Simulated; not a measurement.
## Property card for CrGa$_{4}$

These are results of DFT PBE, scalar-relativistic, plane waves, PAW, not measurements.

Plane waves to 420 eV, a k mesh through Γ of 10×10×10 on the computed 5-atom cell and Gaussian smearing (0.10 eV); no spin polarisation.

The structure is relaxed at this level of theory with its symmetry kept. Whether it is the stable form of this composition wasn't checked.

```cif
data_structure
_symmetry_space_group_name_H-M 'Im-3m'
_symmetry_Int_Tables_number 229
_cell_length_a 5.6640
_cell_length_b 5.6640
_cell_length_c 5.6640
_cell_angle_alpha 90.000
_cell_angle_beta 90.000
_cell_angle_gamma 90.000
_cell_volume 181.71
loop_
_atom_site_label
_atom_site_type_symbol
_atom_site_symmetry_multiplicity
_atom_site_Wyckoff_symbol
_atom_site_fract_x
_atom_site_fract_y
_atom_site_fract_z
_atom_site_occupancy
Cr1 Cr 2 a 0.00000 0.00000 0.00000 1
Ga1 Ga 8 c 0.25000 0.25000 0.75000 1
```

```json
{"Space group": "Im-3m (No. 229)", "Volume per atom": "122.6 bohr³", "Formation energy from the elements' standard states (uncorrected)": "-0.150 eV/atom", "Kohn–Sham band gap": "none (metal)", "Density of states at the Fermi level": "0.28 states/eV per cell", "Löwdin character within 0.5 eV of the Fermi level": "Cr 3d 68 %, Ga 4p 29 %", "Bulk modulus": "88 GPa", "Its pressure derivative": "4.6", "Bader charges (e)": "Cr (1 in the cell) 0.19, Ga (4 in the cell) -0.05"}
```

A ferromagnetic start lost its moments in a first run, so spin was left out; other magnetic orders weren't tried.

Cost: 9 runs of about 3 core-minutes in all, on Arm Neoverse V1 (shared hosts).